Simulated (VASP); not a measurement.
**AgPd: equation of state with PBE**

Crystal: AgPd.

```
CELL_PARAMETERS angstrom
1.41194 0.81519 4.63436
-1.41194 0.81519 4.63436
0.00000 -1.63037 4.63436
ATOMIC_POSITIONS crystal
Ag 0.00000 0.00000 0.00000
Pd 0.50000 0.50000 0.50000
```

The cell comes from a database or a generator and needn't be the stable form of this composition.

```
Program                : VASP 6.6.1
Task                   : equation of state
Functional             : PBE
Potentials or basis    : VASP PAW PBE potentials, release 64 (Ag, Pd)
Cutoff                 : 520 eV
k mesh                 : 11 × 11 × 11
Occupations            : fermi-dirac, width 0.05 eV
Spin                   : no spin polarisation
Further INCAR settings : ALGO = Normal; EDIFF = 1e-07; NBANDS = 18
```

| Quantity | Value |
| --- | --- |
| Equilibrium volume | 16.40 Å³/atom |
| Bulk modulus at fixed shape and positions | 127 GPa |
| Pressure derivative of the bulk modulus | 5.6 |

Energy against volume, from the lowest point:
| volume (Å³/atom) | energy (meV/atom) |
| --- | --- |
| 15.042 | 53.58 |
| 15.362 | 29.78 |
| 15.682 | 13.50 |
| 16.002 | 3.84 |
| 16.322 | 0.00 |
| 16.642 | 1.27 |
| 16.963 | 7.04 |

All runs of the series together: 15 min on 1 thread of Intel(R) Xeon(R) Platinum 8488C (Sapphire Rapids), on a shared host.

Caveat: the cell was scaled at fixed shape and fractional positions, which overstates the stiffness of a crystal with free parameters, most of all of layers and chains.
